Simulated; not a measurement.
# Ba2CdTe3: do the settings matter for the field gradients?

Cell: a refined structure from the COD, atoms as given.

Space group Pnma (No. 62); a = 9.8405, b = 4.7502, c = 19.1008 Å.

```csv
site,Wyckoff,site symmetry,x,y,z
Ba1,4c,.m.,0.0732,0.2500,0.7865
Ba5,4c,.m.,0.2460,0.2500,0.0387
Cd,4c,.m.,0.1300,0.2500,0.3647
Te13,4c,.m.,0.0115,0.2500,0.5969
Te17,4c,.m.,0.1933,0.2500,0.2211
Te21,4c,.m.,0.3866,0.2500,0.4286
```

One atom of each set is listed.

Reference run. Level of theory: DFT, PBE, plane waves and PAW, scalar-relativistic, 420 eV cutoff, Γ-centred 3×6×2 k-points, Fermi–Dirac smearing 0.02 eV.

(1) The input is changed as follows: `scf.n_extra_bands`: not typed → 1. What happens to V_zz (10²¹ V/m²) and η?

## Answers

(1) 

```csv
site,V_zz reference,η reference,V_zz changed,η changed
Ba1,-3.37,0.77,-3.37,0.77
Ba5,-3.13,0.37,-3.13,0.37
Cd,-1.30,0.58,-1.30,0.58
Te13,-23.8,0.96,-23.8,0.96
Te17,22.0,0.05,22.0,0.05
Te21,21.3,0.05,21.3,0.05
```

All printed values agree. SCF iterations: 8 and 8.

On the reference run: Without spin–orbit coupling the gradients at and beside Te can be off by some per cent, at some sites by more.

Run times: of two timed runs behind this (inputs of 24 atoms), the shorter needed 77 s of wall time and the longer 86 s, on 4 threads of Arm Neoverse V2. Launch command: `dft run input.yaml --threads 4 --pin off --max-ram 8192MiB --backend cpu --events-out ev --progress --plain --runs-dir out`. The hosts were shared, so the times are rough. The program was a development build.
